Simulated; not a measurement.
**CuP2H4O4: do the settings matter for the field gradients?**

Cell: a refined structure from the COD, ions relaxed with PBE at fixed cell.

Space group P2_1/c (No. 14); a = 7.2186, b = 5.3462, c = 6.2521 Å, β = 98.84°.

```csv
site,Wyckoff,site symmetry,x,y,z
Cu,2a,-1,0.0000,0.0000,0.0000
H3,4e,1,0.4327,0.4746,0.3020
H7,4e,1,0.2959,0.5734,0.9659
P,4e,1,0.2628,0.4497,0.1563
O15,4e,1,0.2373,0.1680,0.1130
O19,4e,1,0.1041,0.5982,0.2361
```

One atom of each set is listed.

Reference run. All values are calculated (DFT, PBE, plane waves and PAW, scalar-relativistic, 420 eV cutoff, Γ-centred 5×6×6 k-points, Fermi–Dirac smearing 0.05 eV), not measured.

Question: The input is changed as follows: `scf.mixing.preconditioner`: not typed → local_kerker; `scf.occupations.method`: fermi_dirac → gaussian; `scf.occupations.width`: 0.05 → 0.001. What happens to V_zz (10²¹ V/m²) and η?

Answer: 

```
site  V_zz reference  η reference  V_zz changed  η changed
  Cu           -9.88         0.16         -9.82       0.28
  H3            1.57         0.03          1.57       0.03
  H7            1.61         0.02          1.61       0.02
   P           -2.46         0.56         -2.46       0.55
 O15            8.99         0.68          9.00       0.69
 O19            8.35         0.67          8.37       0.66
```

The largest change of V_zz is on Cu, from -9.88 to -9.82. In per cent, |V_zz| changes by -1 on Cu, 0 on P, 0 on O (all sites that start above 2).

On the reference run: With no gap above 0.1 eV, as in a metal, the gradients converge slowly in k; expect changes of a tenth or more on a denser mesh. Semilocal functionals can leave a metal where correlation in the d or f shell opens a gap in the real compound, and that would change the values at and beside Cu. The entry's hydrogen positions were far off; the other atoms hardly move on relaxation.

Of two timed runs behind this (inputs of 22 atoms), the shorter needed 63 s of wall time and the longer 7.1 min, on 2 threads of Arm Neoverse V1. Launch command: `dft run input.yaml --threads 2 --pin off --max-ram 5120MiB --backend cpu --events-out ev --progress --plain --runs-dir out`. The hosts were shared, so the times are rough. The program was a development build.
